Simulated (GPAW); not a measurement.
ScGa3:

```
Ga Sc
1.0
     4.09500    0.00000    0.00000
     0.00000    4.09500    0.00000
     0.00000    0.00000    4.09500
Ga Sc
3 1
Direct
  0.50000 0.50000 0.00000
  0.50000 0.00000 0.50000
  0.00000 0.50000 0.50000
  0.00000 0.00000 0.00000
```

- Program: GPAW 26.7.0
- Task: relaxation of cell and atoms
- Functional: revPBE
- Dispersion: D4
- Potentials or basis: the program's PAW data sets (release 1.2.1) made for this functional
- Cutoff: 600 eV
- Basis: pw
- k mesh: 7 × 7 × 7
- Occupations: fermi-dirac, width 0.05 eV
- Spin: no spin polarisation

At the start: pressure -3.6 GPa; volume 17.17 Å³/atom.

Problem. Where does the relaxation end?

Solution. Over 7 steps the energy falls by 10.0 meV/atom and the volume is 16.34 Å³/atom (-4.8 %); space group Pm-3m (No. 221, to 0.05 Å).

Step by step:
```tsv
step	energy change (eV)	largest force (eV/Å)	pressure (GPa)	volume (Å³)
1	0.0000	0.0000	-3.56	68.67
2	-0.0044	0.0000	-3.38	68.47
3	-0.0122	0.0000	-3.01	68.09
4	-0.0219	0.0000	-2.46	67.55
5	-0.0312	0.0000	-1.73	66.89
6	-0.0378	0.0000	-0.84	66.14
7	-0.0399	0.0000	0.17	65.35
```

Final structure:
```
Ga Sc
1.0
     4.02798    0.00000    0.00000
     0.00000    4.02798    0.00000
     0.00000    0.00000    4.02798
Ga Sc
3 1
Direct
  0.50000 0.50000 0.00000
  0.50000 0.00000 0.50000
  0.00000 0.50000 0.50000
  0.00000 0.00000 0.00000
```

Caveat: the real-space grid changes only in steps as the cell moves; pairwise dispersion overbinds metals, which lowers pressure and volume.

Time and hardware: the revPBE+D4 cell relaxation behind this (4 atoms in its input) took 2.1 min (wall time) on one thread of Arm Neoverse V1. The host was shared with other jobs, which can slow a run.
